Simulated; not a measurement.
**Where the states of SrPb$_{3}$ lie**

Space group P4/mmm (No. 123). a = 4.955 Å, b = 4.955 Å, c = 5.025 Å, α = 90.00°, β = 90.00°, γ = 90.00°
| atom | site | symmetry | x | y | z |
| --- | --- | --- | --- | --- | --- |
| Sr | 1a | 4/mmm | 0.0000 | 0.0000 | 0.0000 |
| Pb | 1c | 4/mmm | 0.5000 | 0.5000 | 0.0000 |
| Pb | 2e | mmm. | 0.0000 | 0.5000 | 0.5000 |

The runs use the primitive cell with vectors (4.955, 0.000, 0.000), (0.000, 4.955, 0.000), (0.000, 0.000, 5.025) Å, to which the k mesh refers.

The cell is COD entry 1523141, as deposited and not checked against the literature; nothing was relaxed. It is an old determination, and later ones may differ.

Spin–orbit coupling is left out, though it moves levels of the heavy atoms by tenths of an eV or more.

Theory: DFT, LDA, all-electron LAPW, scalar-relativistic.

Sampling and basis: a Γ-centred 7×7×7 k mesh, Fermi–Dirac smearing of 0.03 eV, basis error target 1 meV/atom, no spin polarisation.

States per eV and cell, averaged over 0.4 eV, from -9.8 to 5.6 eV, with energies (bin centres) from the Fermi level; empty bins are left out. 

```json
{"E (eV)": "-9.7", "total": "1.49"}
{"E (eV)": "-9.3", "total": "1.16"}
{"E (eV)": "-8.9", "total": "0.76"}
{"E (eV)": "-8.5", "total": "2.78"}
{"E (eV)": "-8.1", "total": "2.66"}
{"E (eV)": "-7.7", "total": "1.92"}
{"E (eV)": "-7.3", "total": "1.70"}
{"E (eV)": "-6.9", "total": "0.88"}
{"E (eV)": "-3.7", "total": "0.14"}
{"E (eV)": "-3.3", "total": "1.42"}
{"E (eV)": "-2.9", "total": "2.01"}
{"E (eV)": "-2.5", "total": "2.30"}
{"E (eV)": "-2.1", "total": "2.63"}
{"E (eV)": "-1.7", "total": "3.24"}
{"E (eV)": "-1.3", "total": "3.40"}
{"E (eV)": "-0.9", "total": "1.68"}
{"E (eV)": "-0.5", "total": "2.51"}
{"E (eV)": "-0.1", "total": "0.91"}
{"E (eV)": "0.3", "total": "2.74"}
{"E (eV)": "0.7", "total": "1.60"}
{"E (eV)": "1.1", "total": "3.15"}
{"E (eV)": "1.5", "total": "1.91"}
{"E (eV)": "1.9", "total": "2.02"}
{"E (eV)": "2.3", "total": "1.84"}
{"E (eV)": "2.7", "total": "2.41"}
{"E (eV)": "3.1", "total": "4.20"}
{"E (eV)": "3.5", "total": "5.14"}
{"E (eV)": "3.9", "total": "5.33"}
{"E (eV)": "4.3", "total": "5.12"}
{"E (eV)": "4.7", "total": "3.83"}
{"E (eV)": "5.1", "total": "2.72"}
{"E (eV)": "5.5", "total": "1.97"}
```

The run behind this (4 atoms in its input) took 2.7 min (wall time) on one thread of Arm Neoverse V1, with a peak memory of 0.61 GiB. Command: `dft run input.yaml --threads 1 --pin off --max-ram 4096MiB --backend cpu --events-out ev --progress --plain --runs-dir out`. The host was shared, so the time is rough. The program was a development build.
